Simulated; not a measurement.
**Calculated gradients around a point defect for C with nitrogen replacing C**

Defect: nitrogen replacing C, cell charge +1, 36 atoms; a supercell of C (space group P6_3mc) built from a COD entry (the entry's cell lengths or inner coordinates differ somewhat from later room-temperature determinations), with all atoms left at the host's positions.

```cif
data_C35N
_symmetry_space_group_name_H-M 'P3m1'
_symmetry_Int_Tables_number 156
_cell_length_a 7.4100
_cell_length_b 7.4100
_cell_length_c 6.7900
_cell_angle_alpha 90.000
_cell_angle_beta 90.000
_cell_angle_gamma 120.000
loop_
_atom_site_label
_atom_site_type_symbol
_atom_site_symmetry_multiplicity
_atom_site_Wyckoff_symbol
_atom_site_fract_x
_atom_site_fract_y
_atom_site_fract_z
C1 C 3 d 0.8889 0.7778 0.0000
C3 C 3 d 0.8889 0.4444 0.0000
C4 C 3 d 0.2222 0.7778 0.0000
C10 C 3 d 0.8889 0.7778 0.5000
C12 C 3 d 0.8889 0.4444 0.5000
C13 C 3 d 0.2222 0.7778 0.5000
N N 1 a 0.0000 0.0000 0.0050
C20 C 6 e 0.0000 0.3333 0.0050
C24 C 1 b 0.3333 0.6667 0.0050
C26 C 1 c 0.6667 0.3333 0.0050
C28 C 3 d 0.1111 0.8889 0.5050
C30 C 3 d 0.1111 0.5556 0.5050
C32 C 3 d 0.4444 0.2222 0.5050
```

One atom of each set is listed.

Computed with an electronic-structure code: DFT, PBE, plane waves and PAW, scalar-relativistic, 420 eV cutoff, Γ-centred 3×3×3 k-points, Fermi–Dirac smearing 0.01 eV, cell charge +1.

V_zz is the principal component of the electric field gradient with the largest magnitude, η = (V_xx − V_yy)/V_zz and C_Q = eQV_zz/h.

Moments used: Q(14N) = 20.44 mb. A dash for C_Q marks nuclei without such a moment.

Task: What gradients do the nuclei at and around the defect feel?

Result: The run is not spin-polarised.

```tsv
site	atoms alike	distance (Å)	V_zz (10²¹ V/m²)	η	C_Q (MHz)
N	1	0.00	-4.81	0.00	-2.38
C1	3	1.43	-2.78	0.31	–
C20	6	2.47	1.79	0.37	–
C4	3	2.85	2.76	0.03	–
C10	3	3.65	2.55	0.00	–
C28	3	3.68	2.56	0.00	–
C3	3	3.77	2.22	0.15	–
C26	1	4.28	2.33	0.00	–
C24	1	4.28	2.01	0.00	–
C13	3	4.41	2.55	0.00	–
C32	3	4.43	2.58	0.01	–
C12	3	5.05	2.56	0.00	–
C30	3	5.08	2.60	0.00	–
```

In the pure host the sites of C aren't cubic and carry a gradient already, which isn't given here, so their values aren't the defect's effect alone.

The impurity has 3 C at 1.43 Å.

The defect repeats with the cell of 36 atoms, so it feels its images. C10, C28, C3, C26, C24, C13 and C32 and others lie about as near to a second image as to the first, so V_zz and η there (zeros too) aren't those beside a lone defect. A uniform background compensates the cell's charge. The neighbours have not yet relaxed around the defect (largest force 0.73 eV/Å), and relaxing can change the values around it severalfold.

Timing: the run behind this (36 atoms in its input) took 36 s of wall time on one thread of Arm Neoverse V2. The command was `dft run input.yaml --threads 1 --pin off --max-ram 2560MiB --backend cpu --events-out ev --progress --plain --runs-dir out`. The machine was shared, so the time is rough. The program was a development build.
